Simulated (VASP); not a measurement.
Runs of VASP 6.6.1 on GaIr. It takes space group Pm-3m (No. 221, cubic). The conventional cell has a = 3.058 Å, b = 3.058 Å, c = 3.058 Å, α = 90.00°, β = 90.00°, γ = 90.00°. Ga (site symmetry m-3m) has 8 Ir at 2.65 Å as nearest neighbours. Ir (site symmetry m-3m) is surrounded by 8 Ga at 2.65 Å. The cell comes from a database or a generator and needn't be the stable form of this composition.

| task | cell | k mesh | cutoff (eV) | gap on the mesh (eV) | pressure (GPa) | relaxed volume (Å³/atom) |
| --- | --- | --- | --- | --- | --- | --- |
| single point | Pm-3m, 14.3 Å³/atom | 6 × 6 × 6 | 520 | none | 0.3 | - |
| single point | Pm-3m, 13.89 Å³/atom | 6 × 6 × 6 | 520 | none | (a) | - |
| relaxation of cell and atoms | relaxed | 6 × 6 × 6 | 600 | none | -0.1 | 14.32 |
| relaxation of cell and atoms | relaxed | 18 × 18 × 18 | 600 | none | 0.0 | 14.32 |
| single point | Pm-3m, 14.28 Å³/atom | 18 × 18 × 18 | 520 | none | 0.4 | - |

Alike in all rows: level PBE; potentials or basis VASP PAW PBE potentials, release 64 (Ga_d, Ir); no spin polarisation; smearing gaussian 0.1 eV.

Fill in the values left out.

(a) 7.2.

A k mesh can miss the band edges, and the runs leave out spin-orbit coupling on Ga, Ir.

A gap of «none» marks a metal or a gap under the smearing width.

Wall-clock times with 2 atoms in the input: PBE single point (3 runs), 11 to 74 s each; PBE cell relaxation (2 runs), 36 s to 2 min each. They ran on one MPI rank of Intel Xeon Platinum 8259CL (Skylake/Cascade Lake). Launch command: `mpirun -np 1 vasp_std > vasp.out`. The times give a sense of scale, and aren't a controlled comparison. The hosts were shared with other jobs.
